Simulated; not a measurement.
# P on a S site in SnS

All numbers below come from DFT PBE, scalar-relativistic, plane waves, PAW. (420 eV cutoff, 2×2×2 k-mesh, Gaussian smearing of 0.02 eV, collinear spin)

Host crystal, relaxed:

```
Sn S
1.0
     2.05867   -5.91567    0.00000
     2.05867    5.91567    0.00000
     0.00000    0.00000    4.12059
Sn S
2 2
Direct
  0.87144 0.12856 0.75000
  0.12856 0.87144 0.25000
  0.65170 0.34830 0.75000
  0.34830 0.65170 0.25000
```

Supercell of 48 atoms, rows in host cell vectors: -1 1 0; -2 -1 2; 1 2 2. Atoms relax at the host's cell, keeping the symmetry that the supercell leaves at the site. The cell is small, so energies carry finite-size errors of tenths of an eV. The host's Kohn–Sham gap is 0.38 eV. Atoms are taken from and returned to the elements' standard states.

The starting moments were lost, and the run ended without a moment.

Defect: P on a S site set at (0.652, 0.348, 0.750) of the host cell. Before relaxation its nearest neighbours are 1 Sn at 2.60 Å, 4 Sn at 2.92 Å.

```tsv
charge	E_f at the valence band top (eV)	moment (μB)	largest move (Å)	atoms near the site
0	1.51	0.00	0.13	1 Sn at 2.64 Å, 4 Sn at 2.80 Å
```

Time and hardware: 5 of the runs behind this (inputs of 2 to 48 atoms) took 5.6 s to 14 min of wall time each (median 25 s), on 1 to 10 threads of Arm Neoverse V1 or Intel Xeon Platinum 8259CL (Skylake/Cascade Lake), where recorded. Some machines were shared with other jobs. The program was a development build.
